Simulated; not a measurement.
# LaNi2As2 (I4/mmm): single point with r2SCAN+U

Aim: the single point of LaNi2As2 with r2SCAN+U.

Everything below comes from runs of the program. Logs are shortened: lines on timing, memory, paths and dates and some standing lists are left out, and cuts for length are marked.

## Step 1: The crystal as given

Symmetry: I4/mmm, No. 139, tetragonal system. The conventional cell has a = 4.111 Å, b = 4.111 Å, c = 10.036 Å, α = 90.00°, β = 90.00°, γ = 90.00°. La (site symmetry 4/mmm) has 10 As at 3.22 to 3.63 Å and 8 Ni at 3.24 Å as nearest neighbours. As (site symmetry 4mm) is surrounded by 4 Ni at 2.34 Å. Around Ni (site symmetry -4m2) lie 4 As at 2.34 Å.

The cell is a database's computed one.

## Step 2: Single point, r2SCAN+U

Contents of input.yaml:

```yaml
crystal:
  lattice:
    - [-2.0553376152, 2.0553376152, 5.0182108307]
    - [2.0553376152, -2.0553376152, 5.0182108307]
    - [2.0553376152, 2.0553376152, -5.0182108307]
  atoms:
    - { symbol: La, position: [0.0, 0.0, 0.0] }
    - { symbol: As, position: [0.36183914, 0.36183914, 0.0] }
    - { symbol: As, position: [0.63816086, 0.63816086, 0.0] }
    - { symbol: Ni, position: [0.75, 0.25, 0.5] }
    - { symbol: Ni, position: [0.25, 0.75, 0.5] }
hamiltonian:
  xc: r2scan
  pseudopotentials: { kind: paw }
  hubbard:
    sites:
      - { species: La, l: f, u_eff: 5.0 }
      - { species: Ni, l: d, u_eff: 5.0 }
kpoints:
  mp_grid: { grid: [7, 7, 7] }
scf:
  occupations: { method: fermi_dirac, width: 0.05 }
output:
  forces: true
  stress: true
  eigenvalues: true
```

Potentials or basis: built-in PAW.

The run is started by

```console
> dft run input.yaml --threads 2 --pin off --max-ram 5632MiB --backend cpu --events-out ev --progress --plain --runs-dir out
```

Log:

```text
Warning: RAYON_NUM_THREADS=2 ignored (pool sized by the plan → 2); use --threads N
La: projections on atomic orbitals take those of the free atom [Kr 4d10] 4f0 5s2 5p6 5d1 6s2, of charge +0.00 (hamiltonian.pseudopotentials.projection_atoms); the dataset's partial waves leave at most 1.9e-5 of an orbital's norm unspanned inside its sphere
As: projections on atomic orbitals take those of the free atom [Ar] 3d10 4s2 4p3, of charge +0.00 (hamiltonian.pseudopotentials.projection_atoms); the dataset's partial waves leave at most 1.7e-6 of an orbital's norm unspanned inside its sphere
Ni: projections on atomic orbitals take those of the free atom [Ne] 3s2 3p6 3d8 4s2, of charge +0.00 (hamiltonian.pseudopotentials.projection_atoms); the dataset's partial waves leave at most 1.6e-6 of an orbital's norm unspanned inside its sphere
Engine: dft, x86_64-unknown-linux-gnu
Pseudopotentials: kind: paw
Pseudopotential: La, paw, valence charge 11, recommended cutoff 500 eV (meta_gga), La.paw
Pseudopotential: As, paw, valence charge 15, recommended cutoff 500 eV (meta_gga), As.paw
Pseudopotential: Ni, paw, valence charge 18, recommended cutoff 500 eV (meta_gga), Ni.paw
Functional definition: r2SCAN
  parameter k0 = 0.174
  parameter k1 = 0.065
  parameter a1 = 4.9479
  exchange = r2scan_x(k0 = k0, k1 = k1, a1 = a1)
  correlation = r2scan_c
Crystal: 5 atoms, lattice volume = 84.796 Å³
Basis set: ecut = 500 eV, 2163 PW (Γ), exchange–correlation on 180×180×180 points (64 copies of the dense FFT grid, shifted against one another)
Bands: 47, of which v1, the nominal top of the filled ones, is band 39 counted from 1 (38 counted from 0)
Symmetry: 16 space group operations
Space group: I4/mmm (ITA 139), of the structure as read, at distance tolerance 4.4e-5 Å
k-points: 40 of 343
Non-local potential: La, projectors of the file, l = 0: 3, l = 1: 2, l = 2: 2, l = 3: 3
Non-local potential: As, projectors of the file, l = 0: 2, l = 1: 2, l = 2: 3, l = 3: 1
Non-local potential: Ni, projectors of the file, l = 0: 3, l = 1: 2, l = 2: 3, l = 3: 1
PAW form: soft (Blöchl's): semilocal exchange-correlation on the pseudo side does not see the compensation charge
PAW frozen core: La, regenerated for the run's functional (the file was generated under x = pbe(κ = 0.804, μ = 0.2195149727645171), c = pbe(β = 0.06672455060314922))
PAW frozen core: As, regenerated for the run's functional (the file was generated under x = pbe(κ = 0.804, μ = 0.2195149727645171), c = pbe(β = 0.06672455060314922))
PAW frozen core: Ni, regenerated for the run's functional (the file was generated under x = pbe(κ = 0.804, μ = 0.2195149727645171), c = pbe(β = 0.06672455060314922))
PAW one-centre angular grid: La, 974 points (default); XC on 160 Gauss nodes
PAW one-centre angular grid: As, 590 points (default); XC on 160 Gauss nodes
PAW one-centre angular grid: Ni, 590 points (default); XC on 160 Gauss nodes
Initial density: superposition of atomic densities (chi_scale 0.1, normalization cell, long waves kept (reshape's long-wave potential 0.00 eV rms))
Initial wavefunctions: pseudopotential atomic-orbital guess
Functional: x = r2scan, c = r2scan; τ floored in thin density (d = 2e-4 eV/Å³)
SCF iter   1: F=—  HF=-27687.297957 eV  |F-HF|=—  |Δ(HF+E_count)|=         —  Δρ=1.86e-1  dr2=2.56e1  dr2_τ=2.35e-1  ethr=3.10e-3  ⟨swp⟩=5.9  Hψ=6363  notcnv=0  defer=1
preconditioner: auto → Kerker (q_TF=auto, 2.685 Å⁻¹)  [metal: Δε(μ)=0.088 eV  Ē_g=10.424 eV  σ=0.050 eV  W_gap=0.37  n_scr=32 (ndim 8)  ℏωp=25.2 eV  f_vac=0.000  D(μ)=1.32/eV (n_scr^D=10)]
SCF iter   2: F=—  HF=-27685.983141 eV  |F-HF|=—  |Δ(HF+E_count)|=    1.31e0  Δρ=1.27e-1  dr2=6.98e0  dr2_τ=1.10e-1  ethr=3.10e-3  ⟨swp⟩=4.0  Hψ=4733  notcnv=0  defer=121
SCF iter   3: F=—  HF=-27684.645130 eV  |F-HF|=—  |Δ(HF+E_count)|=    1.34e0  Δρ=5.46e-2  dr2=3.22e0  dr2_τ=5.17e-3  ethr=3.10e-3  ⟨swp⟩=3.0  Hψ=4194  notcnv=0  defer=99
SCF iter   4: F=—  HF=-27684.139441 eV  |F-HF|=—  |Δ(HF+E_count)|=   5.06e-1  Δρ=1.70e-2  dr2=1.51e-1  dr2_τ=2.65e-3  ethr=3.10e-3  ⟨swp⟩=2.5  Hψ=2941  notcnv=0  defer=115
SCF iter   5: F=—  HF=-27684.168630 eV  |F-HF|=—  |Δ(HF+E_count)|=   2.92e-2  Δρ=1.58e-2  dr2=1.13e-1  dr2_τ=7.72e-4  ethr=1.97e-4  ⟨swp⟩=2.9  Hψ=3308  notcnv=0  defer=115
SCF iter   6: F=—  HF=-27684.158192 eV  |F-HF|=—  |Δ(HF+E_count)|=   1.04e-2  Δρ=4.79e-3  dr2=2.54e-2  dr2_τ=1.61e-4  ethr=1.46e-4  ⟨swp⟩=2.4  Hψ=3246  notcnv=0  defer=116
SCF iter   7: F=—  HF=-27684.154658 eV  |F-HF|=—  |Δ(HF+E_count)|=   3.53e-3  Δρ=3.98e-3  dr2=1.32e-2  dr2_τ=3.65e-5  ethr=3.29e-5  ⟨swp⟩=3.1  Hψ=3441  notcnv=0  defer=109
SCF iter   8: F=—  HF=-27684.153472 eV  |F-HF|=—  |Δ(HF+E_count)|=   1.19e-3  Δρ=9.70e-4  dr2=8.55e-4  dr2_τ=3.52e-6  ethr=1.72e-5  ⟨swp⟩=1.8  Hψ=1877  notcnv=0  defer=109
SCF iter   9: F=—  HF=-27684.153431 eV  |F-HF|=—  |Δ(HF+E_count)|=   4.06e-5  Δρ=2.67e-4  dr2=6.39e-5  dr2_τ=2.91e-7  ethr=1.11e-6  ⟨swp⟩=1.9  Hψ=2121  notcnv=0  defer=109
SCF iter  10: F=—  HF=-27684.153469 eV  |F-HF|=—  |Δ(HF+E_count)|=   3.74e-5  Δρ=4.88e-5  dr2=2.23e-6  dr2_τ=1.22e-8  ethr=8.30e-8  ⟨swp⟩=2.0  Hψ=2305  notcnv=0  defer=109
SCF iter  11: F=-27684.153469 eV  HF=-27684.153469 eV  |F-HF|=1.24e-8  |Δ(HF+E_count)|=   9.35e-8  Δρ=8.18e-6  dr2=5.74e-8  dr2_τ=9.22e-10  ethr=1.30e-10  ⟨swp⟩=11.2  Hψ=11192  notcnv=0
SCF 1 converged in 11 iterations: F = -27684.153469 eV  dr2 = 5.74e-8
SCF converged after 11 iterations
Free energy (F): -27684.153469 eV
Harris-Foulkes:  -27684.153469 eV  (|F-HF|=1.24e-8)
Internal energy: -27684.139058 eV  (E = F + TS)
E sigma→0 (E₀):  -27684.146263 eV
Entropy (-TS):   -0.014411 eV (-2.882 meV/atom)
Fermi energy:    15.215341 eV
--- Per-component energies (eV) ---
  E_band       = -1058.147218
  E_kinetic    = 980.438658
  E_local      = -12957.296133  (includes V_loc(G=0)·N_el)
  E_nonlocal   = 62.019292
  E_hartree    = 6108.777846
  E_xc         = -440.811869
  E_vxc        = -566.987335  (∫ρ·V_xc dr)
  E_hubbard    = 4.295736  (on-site DFT+U / exact-exchange correction)
  E_vhub       = -37.119434  (the Hubbard potential's part of the band-sum identity)
  E_paw        = -12446.979722  (= ΣΔE_a)
  E_vpaw       = -791.275984  (= ΣTr[D̂ρ^β])
  E_aug_tail   = 0.000461  (compensation charges beyond the density's cutoff)
  E_vtau       = 34.501290  (kinetic-family band-sum trace: ∫τ·v_τ [+ j·A + Jᵃ·Aᵃ] dr)
  E_ewald      = -8991.136887
  E_core_change = -3.446440  (= ΣΔE_core)
  E_smearing   = -0.014411  (= −TS)
  E_closure    = -0.000000  (closes the sum)
  Σ components = -27684.153469   (vs F -27684.153469, Δ=0.00e0)
--- Forces (eV/Å), atoms counted from 1 ---
  atom   1  La     0.00000000     0.00000000     0.00000000
  atom   2  As     0.00000000     0.00000000     0.27426852
  atom   3  As     0.00000000     0.00000000    -0.27426852
  atom   4  Ni     0.00000000     0.00000000     0.00000000
  atom   5  Ni     0.00000000     0.00000000     0.00000000
  max |Σ_I F_I| component: 5.55e-17 eV/Å
--- Stress (GPa, compression-positive) ---
        3.984158      -0.000000       0.000000
        0.000000       3.984158       0.000000
        0.000000      -0.000000       2.002716
  P = ⅓ Tr σ = 3.3237 GPa (33.237 kbar)
--- Band table (eV; the first three rows and the last of 40) ---
  k-point 0: bands = ["-89.8381", "-89.8347", "-48.8406", "-48.8406", "-48.8355", "-48.8313", "-48.8194", "-48.8194", "-21.4533", "-21.4194", "-21.4194", "-21.4128", "-21.4082", "-21.4082", "-21.3379", "-21.3377", "-21.3305", "-21.3256", "-18.7763", "-2.1476", "-1.9537", "-1.9537", "1.5232", "4.3972", "8.5386", "10.9229", "10.9229", "11.2794", "11.5027", "11.5027", "11.9264", "12.7046", "12.9957", "13.2541", "13.2541", "13.3858", "13.4541", "14.4867", "16.0137", "16.0137", "18.1924", "18.4111", "18.9022", "19.2337", "19.7693", "19.7714", "19.8496"]
  k-point 1: bands = ["-89.8378", "-89.8351", "-48.8411", "-48.8363", "-48.8351", "-48.8317", "-48.8240", "-48.8191", "-21.4533", "-21.4204", "-21.4196", "-21.4127", "-21.4086", "-21.4079", "-21.3377", "-21.3374", "-21.3303", "-21.3260", "-18.7655", "-2.1204", "-2.1119", "-2.0193", "1.9116", "4.2840", "8.8193", "10.3617", "10.7735", "11.0177", "11.4926", "11.5182", "12.3102", "12.6479", "12.9469", "12.9515", "13.1871", "13.2035", "13.7511", "14.3283", "14.9029", "16.9361", "18.1415", "18.7725", "19.0998", "19.4087", "19.4925", "19.8470", "19.8580"]
  k-point 2: bands = ["-89.8370", "-89.8359", "-48.8421", "-48.8342", "-48.8340", "-48.8325", "-48.8265", "-48.8182", "-21.4534", "-21.4224", "-21.4201", "-21.4123", "-21.4094", "-21.4074", "-21.3373", "-21.3364", "-21.3303", "-21.3268", "-18.7419", "-2.2999", "-2.1631", "-2.0677", "2.5040", "4.1509", "8.7809", "9.5983", "10.4187", "11.2658", "11.6225", "11.7586", "12.3892", "12.6319", "12.6507", "12.9076", "12.9398", "13.0044", "13.8276", "14.1945", "14.3616", "17.4247", "18.2332", "18.4968", "18.6100", "19.4828", "19.6316", "19.7353", "19.8137"]
  k-point 39: bands = ["-89.8379", "-89.8354", "-48.8395", "-48.8394", "-48.8353", "-48.8312", "-48.8206", "-48.8205", "-21.4544", "-21.4219", "-21.4215", "-21.4117", "-21.4063", "-21.4061", "-21.3390", "-21.3363", "-21.3288", "-21.3273", "-18.7685", "-2.3002", "-2.0785", "-1.9418", "2.7682", "3.0889", "9.7145", "10.7107", "10.8144", "11.0216", "11.2232", "11.3821", "11.5439", "12.3094", "13.1762", "13.2654", "13.2831", "13.9898", "15.2634", "15.5835", "15.6680", "16.7411", "17.0563", "17.5810", "18.0659", "18.6520", "18.7023", "18.9054", "19.4901"]
Occupation matrices written to <dir>
```

Wall time 8.7 s (2 threads of Intel Xeon 6975P-C (Granite Rapids), shared host); peak memory 1.1 GiB.

What came out:

```
Free energy            : -27684.1535 eV
Pressure               : 3.3 GPa
Largest force          : 0.274 eV/Å
Band gap on the k mesh : none (metal or under the smearing width)
```

Forces in eV/Å, atoms in the order of the input:
```
La   0.000  0.000  0.000
As   0.000  0.000  0.274
As   0.000  0.000 -0.274
Ni   0.000  0.000  0.000
Ni   0.000  0.000  0.000
```

Eigenvalues of the final occupation matrices:
| site | spin | trace | eigenvalues |
| --- | --- | --- | --- |
| site 1 | 1 | 0.05 | 0.00 0.00 0.01 0.01 0.01 0.01 0.01 |
| site 2 | 1 | 4.55 | 0.87 0.90 0.90 0.93 0.96 |
| site 3 | 1 | 4.55 | 0.87 0.90 0.90 0.93 0.96 |

Caveat: the magnetic or orbital state may not be the lowest; U without spin polarisation on a metal has little footing; the PAW data sets come from PBE, with cores solved anew for the run's functional, which leaves a small shift of forces and pressure; the U is typed as a test and isn't derived for this compound.
